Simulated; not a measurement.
**Cd: what changed settings do**

The reference input for the program (plane-wave DFT with PAW):

```yaml
crystal:
  lattice:
    - [2.9788725081, 0.0, 0.0]
    - [-1.489436254, 2.5797792666, 0.0]
    - [0.0, 0.0, 5.61765]
  atoms:
    - { symbol: Cd, position: [0.3333333333, 0.6666666667, 0.25] }
    - { symbol: Cd, position: [0.6666666667, 0.3333333333, 0.75] }
basis:
  ecutwfc: 420
kpoints:
  mp_grid: { grid: [6, 6, 4] }
hamiltonian:
  xc: pbe
scf:
  occupations: { method: gaussian, width: 0.1 }
output:
  forces: true
  stress: true
  eigenvalues: true
```

Command:

```bash
dft run input.yaml --threads 1 --pin off --max-ram 1331MiB --backend cpu --events-out ev --progress --plain --runs-dir out
```

The run converges in 6 SCF iterations on 21 irreducible k-points: pressure 3.93 GPa, no gap.

The inputs are trials, many of them unsound on purpose. Their numbers show the effect of the settings and aren't properties of the material. Each trial's input is given as a difference from the reference's; energies are extrapolated to zero smearing where there is one, and pressure is positive in compression. Charged cells sit in a uniform background, and their pressures hang on that convention.

Trial 1:

```diff
 basis:
-  ecutwfc: 420
+  ecutwfc: 150
+  ecutrho_ratio: 12
 hamiltonian:
-  xc: pbe
+  xc: r2scan
 scf:
+  mixing:
+    algorithm: anderson
+    beta: 0.55
+    ndim: 20
+    preconditioner: local_kerker
+  convergence: { dr2_threshold: "1e-7 eV" }
+  max_iter: 93
 output:
+  dos: { method: smearing }
```

The run converges in 10 SCF iterations on 21 irreducible k-points: pressure -27.40 GPa (unreliable at so low a cutoff), no gap. It warns that the cutoff lies under the recommended one, 500 eV for these potentials; that the SCF threshold is loose for the stress.

Trial 2:

```diff
 scf:
+  convergence: { dr2_threshold: "1e-4 eV" }
+  max_iter: 67
+relax:
+  adjacent_minimum: "off"
+  f_tol: 0.02
+md:
+  timestep: 3.0
+  n_steps: 4
+  ensemble: nvt_langevin
+  temperature: 100
+  initial_velocities: maxwell_boltzmann
+  seed: 73
```

The program refuses the input:

```text
Error: YAML parse error: relax, md: an input makes one kind of run: give each of these sections an input of its own (the manual's quickstart, § A run on a saved structure, says how one follows another)
```

Next try, with these keys changed back:

```diff
-relax:
-  adjacent_minimum: "off"
-  f_tol: 0.02
-md:
-  timestep: 3.0
-  n_steps: 4
-  ensemble: nvt_langevin
-  temperature: 100
-  initial_velocities: maxwell_boltzmann
-  seed: 73
```

The run converges in 6 SCF iterations on 21 irreducible k-points: the reference's energy to 0.01 meV per atom, pressure 3.93 GPa, no gap. It warns that the SCF threshold is loose for the forces; that the SCF threshold is loose for the stress.

Trial 3 (volume scaled):

```diff
 crystal:
   lattice:
-    - [2.9788725081, 0.0, 0.0]
-    - [-1.489436254, 2.5797792666, 0.0]
-    - [0.0, 0.0, 5.61765]
+    - [2.8951171595, 0.0, 0.0]
+    - [-1.4475585797, 2.5072450071, 0.0]
+    - [0.0, 0.0, 5.4597015706]
 basis:
-  ecutwfc: 420
+  ecutrho_ratio: 12
 hamiltonian:
-  xc: pbe
+  xc: revpbe
 scf:
-  occupations: { method: gaussian, width: 0.1 }
+  occupations: { method: cold, width: 0.029 }
```

The run converges in 6 SCF iterations on 21 irreducible k-points: pressure 12.98 GPa, no gap.

Trial 4:

```diff
 basis:
-  ecutwfc: 420
+  ecutwfc: "16 Ry"
 kpoints:
-  mp_grid: { grid: [6, 6, 4] }
+  mp_grid: { grid: [3, 3, 1] }
 hamiltonian:
+  hubbard: { sites: [{ species: Cd, l: d, u_eff: 7.9 }] }
+magnetization:
+  spin_polarized: true
+  initial_magnetization: 4.0
```

The run converges in 26 SCF iterations on 3 irreducible k-points: pressure 20.51 GPa (unreliable at so low a cutoff), no gap, cell moment 0.00 μB. It warns that the cutoff lies under the recommended one, 420 eV for these potentials; that the count of filled bands differs between k-points; that the state wasn't tested for a lower one. Under a U the state reached may not be the lowest.

Trial 5:

```diff
 hamiltonian:
+  hubbard: { sites: [{ species: Cd, l: d, u_eff: 2.7 }] }
 scf:
-  occupations: { method: gaussian, width: 0.1 }
+  occupations: { method: gaussian }
+  lower_state_search: "off"
```

The run converges in 7 SCF iterations on 21 irreducible k-points: pressure 4.41 GPa, no gap. It warns that the count of filled bands differs between k-points.

Trial 6:

```diff
-basis:
-  ecutwfc: 420
+basis: {}
 hamiltonian:
+  hubbard: { sites: [{ species: Cd, l: d, u_eff: 9.7 }] }
 scf:
+  convergence: { dr2_threshold: "1e-12 eV" }
```

The run converges in 9 SCF iterations on 21 irreducible k-points: pressure 5.40 GPa, no gap. It warns that the count of filled bands differs between k-points.

Trial 7:

```diff
 scf:
-  occupations: { method: gaussian, width: 0.1 }
+  occupations: { method: cold, width: 0.11 }
+  eigensolver: { real_solve: false }
+  max_iter: 82
 output:
-  forces: true
+  forces: false
```

The run converges in 5 SCF iterations on 21 irreducible k-points: energy 0.14 meV per atom below the reference, pressure 3.95 GPa, no gap.

Trial 8 (volume scaled):

```diff
 crystal:
   lattice:
-    - [2.9788725081, 0.0, 0.0]
-    - [-1.489436254, 2.5797792666, 0.0]
-    - [0.0, 0.0, 5.61765]
+    - [3.300387137, 0.0, 0.0]
+    - [-1.6501935685, 2.858219103, 0.0]
+    - [0.0, 0.0, 6.2239722412]
+  symmetry: { detect: false }
+total_charge: 0.5
 kpoints:
-  mp_grid: { grid: [6, 6, 4] }
+  mp_grid: { grid: [6, 1, 2] }
 scf:
+  mixing: { ndim: 20, preconditioner: kerker }
+  initial_density: { chi_scale: 0, normalization: atom }
+  max_iter: 40
```

The run converges in 8 SCF iterations on 8 irreducible k-points: pressure -13.51 GPa (with the neutralising background of the charged cell), no gap.

Trial 9:

```diff
 basis:
+  ecutrho_ratio: 6
 kpoints:
-  mp_grid: { grid: [6, 6, 4] }
+  mp_grid: { grid: [3, 3, 2] }
 scf:
+  convergence: { dr2_threshold: "1e-8 eV" }
+magnetization:
+  spin_polarized: true
```

The run converges in 11 SCF iterations on 6 irreducible k-points: energy 225 meV per atom above the reference, pressure 6.70 GPa, no gap, cell moment 0.33 μB. It warns that no starting moments were given; that the SCF threshold is loose for the stress.

Trial 10:

```diff
-basis:
-  ecutwfc: 420
+basis: {}
 hamiltonian:
+  pseudopotentials: { kind: nc }
```

The run converges in 7 SCF iterations on 21 irreducible k-points: at 1071 eV, the cutoff that these potentials take when none is typed, pressure 3.94 GPa, no gap.

Trial 11 (volume scaled):

```diff
 crystal:
   lattice:
-    - [2.9788725081, 0.0, 0.0]
-    - [-1.489436254, 2.5797792666, 0.0]
-    - [0.0, 0.0, 5.61765]
+    - [3.1389220941, 0.0, 0.0]
+    - [-1.569461047, 2.718386274, 0.0]
+    - [0.0, 0.0, 5.9194764645]
 scf:
-  occupations: { method: gaussian, width: 0.1 }
+  occupations: { method: gaussian, width: "0.02 Ry" }
+  convergence: { dr2_threshold: "1e-8 eV" }
```

The run converges in 6 SCF iterations on 21 irreducible k-points: energy 0.55 meV per atom above the reference, pressure -2.74 GPa, no gap. It warns that the SCF threshold is loose for the stress.

Trial 12:

```diff
 hamiltonian:
-  xc: pbe
+  xc: pbesol
 scf:
+  n_extra_bands: 3
```

The run converges in 6 SCF iterations on 21 irreducible k-points: pressure -0.52 GPa, no gap.

Wall time of the runs with 2 atoms in the input, where recorded: PBEsol single point, 1.9 s; PBE single point (7 runs), 1.8 to 7.2 s each; revPBE single point, 2.4 s; PBE+U single point (3 runs), 3 to 5.8 s each; r2SCAN single point, 3.3 s. They ran on one thread (processor not recorded). The times give a sense of scale, and aren't a controlled comparison. The program was a development build.
